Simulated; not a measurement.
**Relaxation of TiRh**

The calculation used DFT PBE, scalar-relativistic, plane waves, PAW. (420 eV cutoff, 14×14×14 k-mesh, Gaussian smearing of 0.10 eV, no spin polarisation)

What was changed: relaxed at 3 GPa.

Input:

```yaml
crystal:
  lattice:
    - [3.0804024054, 0.0, 0.0]
    - [0.0, 3.0804024054, 0.0]
    - [0.0, 0.0, 3.0804024054]
  atoms:
    - { symbol: Ti, position: [0.5, 0.5, 0.5] }
    - { symbol: Rh, position: [0.0, 0.0, 0.0] }
basis:
  ecutwfc: 420
kpoints:
  mp_grid: { grid: [14, 14, 14] }
hamiltonian:
  xc: pbe
scf:
  occupations: { method: gaussian, width: 0.1 }
output:
  forces: true
  stress: true
  eigenvalues: true
relax:
  adjacent_minimum: "off"
  f_tol: 0.008
  max_steps: 50
  cell: { stress_tol: 0.08, p_target: 3.0 }
```

F is the free energy. Steps run on the plane waves of an earlier cell, but the last one, and at times one on the way, on a freshly chosen basis, so a repeated geometry can differ a little in energy. The relaxation lowers the enthalpy F + PV at the target pressure, so F itself can rise.

Steps:

```json
{"step": "1", "F − F(1) (eV)": "0.0000", "largest force component (eV/Å)": "0.000", "V (Å³/atom)": "14.615", "P (GPa)": "5.65"}
{"step": "2", "F − F(1) (eV)": "-0.0137", "largest force component (eV/Å)": "0.000", "V (Å³/atom)": "14.954", "P (GPa)": "1.03"}
{"step": "3", "F − F(1) (eV)": "-0.0102", "largest force component (eV/Å)": "0.000", "V (Å³/atom)": "14.807", "P (GPa)": "2.96"}
{"step": "4", "F − F(1) (eV)": "-0.0103", "largest force component (eV/Å)": "0.000", "V (Å³/atom)": "14.807", "P (GPa)": "2.95"}
```

Relaxed structure:

```
CELL_PARAMETERS angstrom
3.09388 0.00000 0.00000
0.00000 3.09388 0.00000
0.00000 0.00000 3.09388
ATOMIC_POSITIONS crystal
Ti 0.50000 0.50000 0.50000
Rh 0.00000 0.00000 0.00000
```

Symmetry: Pm-3m, No. 221, cubic system. Conventional cell: a = 3.094 Å, b = 3.094 Å, c = 3.094 Å, α = 90.00°, β = 90.00°, γ = 90.00°. Around Ti (site symmetry m-3m) lie 8 Rh at 2.68 Å. Rh (site symmetry m-3m) has 8 Ti at 2.68 Å as nearest neighbours.

The run converged. The run took roughly 18 core-seconds.